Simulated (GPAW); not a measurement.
# H2W4S9 in GPAW: the effect of dispersion correction

H2W4S9, a slab with vacuum:

```
S W H
1.0
     6.31600    0.00000    0.00000
    -3.15800    5.46982    0.00000
     0.00000    0.00000   23.15676
S W H
9 4 2
Direct
  0.66667 0.33333 0.34547
  0.66667 0.83333 0.34547
  0.16667 0.33333 0.34547
  0.16667 0.83333 0.34547
  0.66667 0.33333 0.48065
  0.66667 0.83333 0.48065
  0.16667 0.33333 0.48065
  0.16667 0.83333 0.48065
  0.65606 0.50289 0.60127
  0.33333 0.16667 0.41387
  0.33333 0.66667 0.41387
  0.83333 0.16667 0.41387
  0.83333 0.66667 0.41387
  0.50000 0.50000 0.64503
  0.50000 0.50000 0.55752
```

- Program: GPAW 26.7.0
- Functional: PBE
- Potentials or basis: GPAW PAW data sets (gpaw-data 1.2.1)
- Cutoff: 450 eV
- Basis: pw
- k mesh: 4 × 4 × 1
- Occupations: fermi-dirac, width 0.05 eV
- Spin: no spin polarisation
- Task of each run: adsorb

The series moves dispersion correction from these settings.

```csv
dispersion correction,energy per atom (eV/atom),interaction energy (eV)
none,?,?
D3,-6.785,0.03384
D3(BJ),-6.917,-0.02903
D4,-6.943,-0.01209
D3(BJ)-ATM,-6.912,0.000239
```

Task: What does the run at none give?

Result: Energy per atom (eV/atom) -6.645; interaction energy (eV) 0.2832.

Timing: the GPAW run behind this (15 atoms in its input) took 59 min (wall time) on one thread of Intel Xeon Platinum 8259CL (Skylake/Cascade Lake). The host was shared, so the time is rough.
